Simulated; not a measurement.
**BaSbPt: what symmetry allows forces and stress to be**

```
Ba Sb Pt
1.0
     4.56800    0.00000    0.00000
    -2.28400    3.95600    0.00000
     0.00000    0.00000    4.98641
Ba Sb Pt
1 1 1
Direct
  0.08209 0.00000 0.00000
  0.66667 0.33333 0.50000
  0.33333 0.66667 0.50000
```

Theory: DFT PBEsol, scalar-relativistic, plane waves, PAW.

Plane waves to 420 eV, a k mesh through Γ of 9×9×8 on the computed 3-atom cell and Gaussian smearing (0.10 eV); no spin polarisation.

This distorted cell has space group Pm, with 2 operations.

Task: Without a calculation: in which directions can each atom feel a force?

Result: A force must be left unchanged by every operation that keeps its atom in place, so it lies in the space that those operations leave fixed. Atoms that the group maps onto each other feel forces of one size.
```
atom site symmetry operations at the site equivalent to atom allowed force (Cartesian)
 Ba1              m                       2                   1  in the plane normal to (0.00, 0.00, 1.00)
 Sb2              m                       2                   2  in the plane normal to (0.00, 0.00, 1.00)
 Pt3              m                       2                   3  in the plane normal to (0.00, 0.00, 1.00)
```

That leaves 6 independent force components of 9, tied by 2 conditions that the forces sum to zero, so 4 remain. A relaxation in this cell that keeps the symmetry moves the atoms in these directions alone.

Task: And the stress tensor?

Result: It must be invariant under the point group, which leaves 4 independent components: yz, xz vanish.

Task: Do the computed values obey this?

Result: Yes. Forces (eV/Å):
```
Ba1 -0.690 -0.144  0.000
Sb2  0.564  0.206  0.000
Pt3  0.126 -0.062  0.000
```

Stress (GPa, compression positive, xx yy zz yz xz xy): -1.58 -1.76 -0.90 0.00 0.00 1.33. The program imposes the same operations on density, forces and stress, so this confirms the analysis and is no independent test of the calculation.

Spin–orbit coupling is left out, which can shift energies with elements as heavy as these.

Timing: the PBEsol single point behind this (3 atoms in its input) needed 61 s on one thread (processor not recorded). Launch command: `dft run input.yaml --threads 1 --pin off --max-ram 1331MiB --backend cpu --events-out ev --progress --plain --runs-dir out`. The program was a development build.
